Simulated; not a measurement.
**Lattice energy of solid Pd6Cl12**

The calculation used DFT PBE+D3(BJ), scalar-relativistic, plane waves, PAW.

Cutoff 420 eV; k points 3×3×3 on the computed 18-atom cell (Γ-centred); Gaussian smearing, width 0.02 eV; no spin polarisation.

The relaxed primitive cell holds 1 Pd6Cl12 (symmetry kept; residual pressure 0.03 GPa). Each molecule is also computed alone in a box with 9 Å or more between images, first as cut from the crystal, then relaxed.

```xyz
18
Lattice="6.5038 3.7549 2.8499 -6.5038 3.7549 2.8499 0.0000 -7.5099 2.8499" Properties=species:S:1:pos:R:3 pbc="T T T"
Pd   -1.7991   -0.6128    7.1733
Pd    0.3689    1.8645    7.1733
Pd    1.4302   -1.2517    7.1733
Pd    1.7991    0.6128    1.3765
Pd   -0.3689   -1.8645    1.3765
Pd   -1.4302    1.2517    1.3765
Cl    4.3487    1.2991    2.8648
Cl   -1.0493   -4.4156    2.8648
Cl   -3.2994    3.1165    2.8648
Cl   -4.3487   -1.2991    5.6851
Cl    1.0493    4.4156    5.6851
Cl    3.2994   -3.1165    5.6851
Cl   -1.8096   -0.6203    2.7114
Cl    1.4420   -1.2570    2.7114
Cl    0.3676    1.8773    2.7114
Cl    1.8096    0.6203    5.8385
Cl   -1.4420    1.2570    5.8385
Cl   -0.3676   -1.8773    5.8385
```

Problem. How strongly is the crystal bound?

Solution. -1.985 eV (-191.6 kJ/mol) a molecule against the relaxed free molecules, without zero-point or thermal terms. Free molecules keep the site symmetry that they have in the crystal, and one conformer stands for all of a formula. The molecules are strained by 0.015 eV each in the crystal, which takes 417.6 Å³ a molecule. The gap on the mesh is 1.25 eV in the crystal and 1.65 eV between the free molecule's highest filled and lowest empty level.

The gap is read on a mesh, which can miss the band edges, so it can be too wide.

Cost: 3 runs of about 11 core-minutes in all, on Intel Xeon Processor @ 2.50GHz (Skylake/Cascade Lake) (shared hosts).